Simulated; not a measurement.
# ZrS (Fm-3m) in the unnamed code: a series of runs

One crystal, ZrS, is run at these levels: RPBE; tasks: atomic charges, single point.

Program: the unnamed code. These are calculated values, not measurements. Logs are shortened: lines on timing, memory, paths and dates and some standing lists are left out, and cuts for length are marked.

## 1. The crystal as given

The structure is cubic, space group Fm-3m (No. 225). Conventional cell: a = 5.250 Å, b = 5.250 Å, c = 5.250 Å, α = 90.00°, β = 90.00°, γ = 90.00°. Around Zr (site symmetry m-3m) lie 6 S at 2.62 Å. S (site symmetry m-3m) has 6 Zr at 2.62 Å as nearest neighbours.

## 2. Atomic charges, RPBE

input.yaml

```yaml
crystal:
  lattice: { a: 5.25, b: 5.25, c: 5.25, alpha: 90.0, beta: 90.0, gamma: 90.0 }
  space_group: 225
  reduce_to_primitive: true
  atoms:
    - { symbol: Zr, wyckoff: "4a", position: [0.0, 0.0, 0.0] }
    - { symbol: S, wyckoff: "4b", position: [0.5, 0.0, 0.0] }
hamiltonian:
  xc: rpbe
  pseudopotentials: { kind: paw, source: jth }
kpoints:
  mp_grid: { grid: [9, 9, 9] }
scf:
  occupations: { method: gaussian, width: 0.1 }
output:
  forces: true
  stress: true
  eigenvalues: true
  bader: true
  populations: true
  write_density: true
  write_potential: true
  elf: true
  volumetric_format: npy
```

Potentials or basis: JTH PAW.

Command:

```
dft run input.yaml --threads 1 --pin off --max-ram 2560MiB --backend cpu --events-out ev --progress --plain --runs-dir out
```

Standard output:

```text
Warning: the checks of this Zr dataset prove no rule for summing its radial tables, as where they were carried onto another mesh than they were made on, and Gregory's rule is taken, under which a leading mesh point left out moves its sums only by what lay on the interval it spanned. That does not make them correct, and they differ from Quantum ESPRESSO's on this file; a re-export a fraction of a mesh step off can move them. hamiltonian.pseudopotentials.radial_quadrature: simpson_from_first_knot sums it by `pw.x`'s rule; on a PAW file no value gives `pw.x`'s numbers. What more to know: hamiltonian.pseudopotentials.radial_quadrature, in the input reference
Warning: the checks of this S dataset prove no rule for summing its radial tables, as where they were carried onto another mesh than they were made on, and Gregory's rule is taken, under which a leading mesh point left out moves its sums only by what lay on the interval it spanned. That does not make them correct, and they differ from Quantum ESPRESSO's on this file; a re-export a fraction of a mesh step off can move them. hamiltonian.pseudopotentials.radial_quadrature: simpson_from_first_knot sums it by `pw.x`'s rule; on a PAW file no value gives `pw.x`'s numbers. What more to know: hamiltonian.pseudopotentials.radial_quadrature, in the input reference
Warning: RAYON_NUM_THREADS=1 ignored (pool sized by the plan → 1); use --threads N
crystal.space_group: 225 is read as Fm-3m: the typed cell holds Zr4S4 (Zr 4a, S 4b). Least distances (Å): Zr–Zr 3.712, Zr–S 2.625, S–S 3.712
crystal.space_group generates its sites in this order, which a site index counts, at these fractional coordinates of the primitive cell where crystal.reduce_to_primitive is true, and else of the cell that is read (crystal.supercell repeats the list replica by replica, and crystal.defects acts on that): 0: Zr [0.000000, 0.000000, 0.000000]; 1: S [0.500000, 0.500000, 0.500000];
Zr: projections on atomic orbitals take those of the free atom [Ar 3d10] 4s2 4p6 4d2 5s2 5p0, of charge +0.00 (hamiltonian.pseudopotentials.projection_atoms); the dataset's partial waves leave at most 1.4e-5 of an orbital's norm unspanned inside its sphere
Engine: dft, aarch64-unknown-linux-gnu
Pseudopotentials: kind: paw
Pseudopotential: Zr, paw, valence charge 12, recommended cutoff 990 eV (normal), Zr.paw
Pseudopotential: S, paw, valence charge 6, recommended cutoff 780 eV (normal), S.paw
Functional definition: RPBE
  parameter kappa = 0.804
  parameter beta = 0.06672455060314922
  exchange = rpbe_x(kappa = kappa, mu = beta*pi^2/3)
  correlation = pbe_c(beta = beta)
Crystal: 2 atoms, lattice volume = 36.176 Å³
Basis set: ecut = 990 eV, 2637 PW (Γ), exchange–correlation on 80×80×80 points (8 copies of the dense FFT grid, shifted against one another)
Bands: 13, of which v1, the nominal top of the filled ones, is band 9 counted from 1 (8 counted from 0)
Symmetry: 48 space group operations
Space group: Fm-3m (ITA 225), of the structure as read, at distance tolerance 3.3e-5 Å
k-points: 35 of 729
Non-local potential: Zr, projectors of the file, l = 0: 2, l = 1: 2, l = 2: 2
Non-local potential: S, projectors of the file, l = 0: 2, l = 1: 2
PAW form: soft (Blöchl's): semilocal exchange-correlation on the pseudo side does not see the compensation charge
PAW frozen core: Zr, regenerated for the run's functional, and the local potential with it (the file was generated under x = pbe(κ = 0.804, μ = 0.2195149727645171), c = pbe(β = 0.06672455060314922))
PAW frozen core: S, regenerated for the run's functional, and the local potential with it (the file was generated under x = pbe(κ = 0.804, μ = 0.2195149727645171), c = pbe(β = 0.06672455060314922))
PAW one-centre angular grid: Zr, 590 points (default); XC on 111 of its mesh's 921 points in the sphere
PAW one-centre angular grid: S, 110 points (default); XC on 64 Gauss nodes
Initial density: superposition of atomic densities (chi_scale 0.1, normalization cell, long waves kept (reshape's long-wave potential 0.00 eV rms))
Initial wavefunctions: pseudopotential atomic-orbital guess
Functional: x = rpbe, c = pbe(β = 0.06672455060314922)
SCF iter   1: F=—  HF=-5094.775933 eV  |F-HF|=—  |Δ(HF+E_count)|=         —  Δρ=4.62e-2  dr2=3.50e-1  ethr=3.10e-3  ⟨swp⟩=10.8  Hψ=9851  notcnv=0
automatic band count: the SCF goes on with 17 bands, as 13 were too few: the levels above may hold too much charge
preconditioner: auto → none  [insulator: Δε(μ)=0.125 eV  Ē_g=11.530 eV  σ=0.100 eV  W_gap=0.57  n_scr=14 (ndim 8)  ℏωp=19.5 eV  f_vac=0.002  D(μ)=1.34/eV (n_scr^D=14)  ε∞_Penn≈3.9]
SCF iter   2: F=—  HF=-5094.678561 eV  |F-HF|=—  |Δ(HF+E_count)|=   9.74e-2  Δρ=2.22e-2  dr2=7.16e-2  ethr=1.94e-3  ⟨swp⟩=2.0  Hψ=1052  notcnv=0  defer=94
SCF iter   3: F=—  HF=-5094.657976 eV  |F-HF|=—  |Δ(HF+E_count)|=   2.06e-2  Δρ=1.45e-3  dr2=2.13e-4  ethr=3.98e-4  ⟨swp⟩=2.5  Hψ=815  notcnv=0  defer=94
SCF iter   4: F=—  HF=-5094.658049 eV  |F-HF|=—  |Δ(HF+E_count)|=   7.39e-5  Δρ=2.64e-4  dr2=8.31e-6  ethr=1.19e-6  ⟨swp⟩=2.9  Hψ=958  notcnv=0  defer=94
SCF iter   5: F=—  HF=-5094.658039 eV  |F-HF|=—  |Δ(HF+E_count)|=   1.09e-5  Δρ=5.56e-5  dr2=4.57e-7  ethr=4.62e-8  ⟨swp⟩=2.2  Hψ=839  notcnv=0  defer=94
SCF iter   6: F=-5094.658039 eV  HF=-5094.658039 eV  |F-HF|=1.27e-8  |Δ(HF+E_count)|=   1.85e-7  Δρ=8.74e-6  dr2=7.99e-9  ethr=5.56e-10  ⟨swp⟩=18.6  Hψ=5532  notcnv=0
SCF 1 converged in 6 iterations: F = -5094.658039 eV  dr2 = 7.99e-9
SCF converged after 6 iterations
Free energy (F): -5094.658039 eV
Harris-Foulkes:  -5094.658039 eV  (|F-HF|=1.27e-8)
Internal energy: -5094.651010 eV  (E = F + TS)
E sigma→0 (E₀):  -5094.654525 eV
Entropy (-TS):   -0.007029 eV (-3.514 meV/atom)
Fermi energy:    14.620511 eV
--- Per-component energies (eV) ---
  E_band       = -72.186233
  E_kinetic    = 454.088944
  E_local      = -982.592476  (includes V_loc(G=0)·N_el)
  E_nonlocal   = 381.993017
  E_hartree    = 231.378197
  E_xc         = -286.024329
  E_vxc        = -313.412911  (∫ρ·V_xc dr)
  E_paw        = -3546.398090  (= ΣΔE_a)
  E_vpaw       = -75.020518  (= ΣTr[D̂ρ^β])
  E_aug_tail   = 0.000042  (compensation charges beyond the density's cutoff)
  E_ewald      = -1346.979466
  E_core_change = -0.116849  (= ΣΔE_core)
  E_smearing   = -0.007029  (= −TS)
  E_closure    = 0.000000  (closes the sum)
  Σ components = -5094.658039   (vs F -5094.658039, Δ=0.00e0)
--- Forces (eV/Å), atoms counted from 1 ---
  atom   1  Zr     0.00000000    -0.00000000     0.00000000
  atom   2  S      0.00000000     0.00000000    -0.00000000
  max |Σ_I F_I| component: 3.94e-31 eV/Å
--- Stress (GPa, compression-positive) ---
        0.738145      -0.000000      -0.000000
       -0.000000       0.738145       0.000000
       -0.000000       0.000000       0.738145
  P = ⅓ Tr σ = 0.7381 GPa (7.381 kbar)
--- Band table (eV; the first three rows and the last of 35) ---
  k-point 0: bands = ["-35.3983", "-13.3641", "-13.3641", "-13.3641", "-1.2261", "11.0869", "11.0869", "11.0869", "13.3293", "13.3293", "13.3293", "13.9930", "13.9930", "16.5582", "21.8758", "26.6958", "26.6958"]
  k-point 1: bands = ["-35.3954", "-13.4055", "-13.3676", "-13.3676", "-1.0734", "10.2538", "10.5521", "10.5521", "13.5869", "13.5869", "13.6224", "14.7496", "14.7496", "17.2368", "22.3541", "25.8419", "26.1206"]
  k-point 2: bands = ["-35.3878", "-13.5083", "-13.3765", "-13.3765", "-0.6642", "8.8058", "9.7084", "9.7084", "14.0619", "14.2174", "14.2174", "16.3456", "16.3456", "18.5662", "22.7392", "24.5075", "24.5075"]
  k-point 34: bands = ["-35.3651", "-13.5745", "-13.5321", "-13.4717", "-0.0787", "8.2515", "8.8217", "8.8420", "14.2427", "15.1780", "16.4610", "16.9819", "17.2969", "21.4984", "22.2171", "22.8376", "24.0016"]
--- Löwdin populations: 2 sites ---
  site symbol       q [e]
     0     Zr     12.1994
     1      S      5.6966
  spilling = 0.005777 (of n_electrons = 18.000000)
--- Bader charges: 2 sites ---
  site symbol  charge [e]  shift [e]
     0     Zr      1.6120     0.0000
     1      S     -1.6120     0.0000
  estimated error of the sums over rays = 4.0e-4 e
```

It took 18 s on 1 thread of Arm Neoverse V1, shared host; peak memory 0.37 GiB.

Results:

| Property | Result |
| --- | --- |
| Free energy | -5094.6580 eV |
| Pressure | 0.7 GPa |
| Band gap on the k mesh | none (metal or under the smearing width) |
| Bader charges | Zr +1.61; S -1.61 e |

## 3. Single point, RPBE

input.yaml

```yaml
crystal:
  lattice:
    - [0.0, 2.625, 2.625]
    - [2.625, 0.0, 2.625]
    - [2.625, 2.625, 0.0]
  atoms:
    - { symbol: Zr, position: [0.0, 0.0, 0.0] }
    - { symbol: S, position: [0.5, 0.5, 0.5] }
hamiltonian:
  xc: rpbe
  pseudopotentials: { kind: paw, source: jth }
kpoints:
  mp_grid: { grid: [9, 9, 9] }
scf:
  occupations: { method: gaussian, width: 0.01 }
output:
  forces: true
  stress: true
  write_density: true
  write_potential: true
  elf: true
  volumetric_format: npy
```

Potentials or basis: JTH PAW.

Command:

```
dft run input.yaml --threads 1 --pin off --max-ram 2560MiB --backend cpu --events-out ev --progress --plain --runs-dir out
```

It took 6.7 s on 1 thread of Arm Neoverse V1, shared host; peak memory 0.36 GiB.

The run converged. Its results:

- Free energy: -5094.6541 eV
- Pressure: 0.7 GPa
- Band gap on the k mesh: none (metal or under the smearing width)

Levels at points of the mesh, in eV from the Fermi level:
```tsv
k point	band 6	band 7	band 8	band 9	band 10	band 11	band 12	band 13
(0.00, 0.00, 0.00)	-3.56	-3.56	-3.56	-1.32	-1.32	-1.32	-0.65	-0.65
```
